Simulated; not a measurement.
Runs of the program on NaCN. The structure is orthorhombic, space group Imm2 (No. 44). Conventional cell: a = 3.686 Å, b = 5.610 Å, c = 4.830 Å, α = 90.00°, β = 90.00°, γ = 90.00°. Na (site symmetry mm2) has 4 N at 2.54 to 2.88 Å and 4 C at 2.65 to 2.85 Å as nearest neighbours. N (site symmetry mm2) is surrounded by 1 C at 1.18 Å. C (site symmetry mm2) is surrounded by 1 N at 1.18 Å. The cell comes from a database or a generator and needn't be the stable form of this composition.

```tsv
screening (1/Å)	gap on the mesh (eV)	pressure (GPa)	largest force (eV/Å)
0.6	6.28	(b)	1.20
0.15	7.43	-2.1	1.52
0.2	7.25	-2.1	1.51
0.3	(a)	-2.0	1.46
0.1	7.62	-2.1	1.52
0.4	6.68	-1.9	1.40
```

Alike in all rows: task single point; level HSE06 form with a typed share of exact exchange; potentials or basis built-in PAW; no spin polarisation; cell as given; k mesh 5 × 5 × 5; cutoff (eV) 420; smearing fermi-dirac 0.05 eV; the mesh is coarse, so values aren't converged.

Q: Estimate the missing entries.

A: (a) 6.94; (b) -1.7.

Caveats: all runs use coarse meshes; odd divisions of the mesh miss points on the zone boundary, where band edges often lie, so the gap on the mesh can be too wide; the PAW data sets come from PBE, with cores solved anew for the run's functional, which leaves a small shift of forces and pressure; forces of over 1 eV/Å show positions far from the minimum, so gaps and moduli don't describe the material at rest; the thresholds are loose for stress.

A k mesh can miss the band edges.

Timing: 6 timed runs behind this (inputs of 3 atoms) took 36 to 53 s of wall time each (median 46 s), on 2 threads of Intel Xeon at 2.7 GHz. Launch command: `dft run input.yaml --threads 2 --pin off --max-ram 5632MiB --backend cpu --events-out ev --progress --plain --runs-dir out`. The hosts were shared, so the times are rough. The program was a development build.
